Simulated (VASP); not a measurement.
Runs of VASP 6.6.1 on TiS. All rows change the cell; the cell of one of them follows. The structure is hexagonal, space group P-6m2 (No. 187). Conventional cell: a = 3.310 Å, b = 3.310 Å, c = 3.259 Å, α = 90.00°, β = 90.00°, γ = 120.00°. Ti (site symmetry -6m2) is surrounded by 6 S at 2.51 Å. S (site symmetry -6m2) has 6 Ti at 2.51 Å as nearest neighbours. The cell comes from a database or a generator and needn't be the stable form of this composition.

| cell | gap on the mesh (eV) | pressure (GPa) |
| --- | --- | --- |
| volume scaled by 1.04 | none | 7.5 |
| volume scaled by 1.06 | none | 4.8 |
| volume scaled by 0.98 | none | (a) |
| volume scaled by 1.02 | none | 10.7 |

Alike in all rows: task single point; level RPBE+U; potentials or basis VASP PAW PBE potentials, release 64 (Ti_sv, S); no spin polarisation; Ti d U = 6.2 eV; k mesh 9 × 9 × 8; cutoff (eV) 520; smearing fermi-dirac 0.1 eV.

Task: Estimate the missing entries.

Result: (a) 18.0.

Caveats: the PAW data sets were made with another functional, which shifts forces and pressure a little; U without spin polarisation on a metal has little footing.

A gap of «none» marks a metal or a gap under the smearing width.

Timing: 4 timed runs behind this (RPBE+U single point; inputs of 2 atoms) took 22 to 52 s of wall time each, on one MPI rank of Intel Xeon Platinum 8488C (Sapphire Rapids). Launch command: `mpirun -np 1 vasp_std > vasp.out`. The hosts were shared with other jobs.
